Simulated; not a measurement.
The system is P2W.

```
W P
1.0
     4.25000   -1.58400    0.00000
     4.25000    1.58400    0.00000
    -3.66134    0.00000    6.50659
W P
2 4
Direct
  0.15820 0.15820 0.70650
  0.84180 0.84180 0.29350
  0.40120 0.40120 0.60320
  0.59880 0.59880 0.39680
  0.86200 0.86200 0.97590
  0.13800 0.13800 0.02410
```

Program: an electronic-structure code. Alike in all runs: task band structure; potentials or basis all-electron LAPW, scalar-relativistic; no spin polarisation; cell as given; k mesh 9 × 9 × 4; smearing fermi-dirac 0.05 eV; basis error allowed 0.002 eV/atom.

Question: Order these runs on this cell by their pressure, lowest first.
A. level LDA; cutoff (eV) 250
B. level PBEsol; cutoff (eV) 249
C. level r2SCAN; cutoff (eV) 249

Answer: A (-5.5 GPa), B (-2.4 GPa), C (1.0 GPa).

Time and hardware: 3 timed runs behind this (inputs of 6 atoms) took 51 to 55 s of wall time each, on 4 threads of Arm Neoverse V1. The hosts were shared with other jobs. The program was a development build.
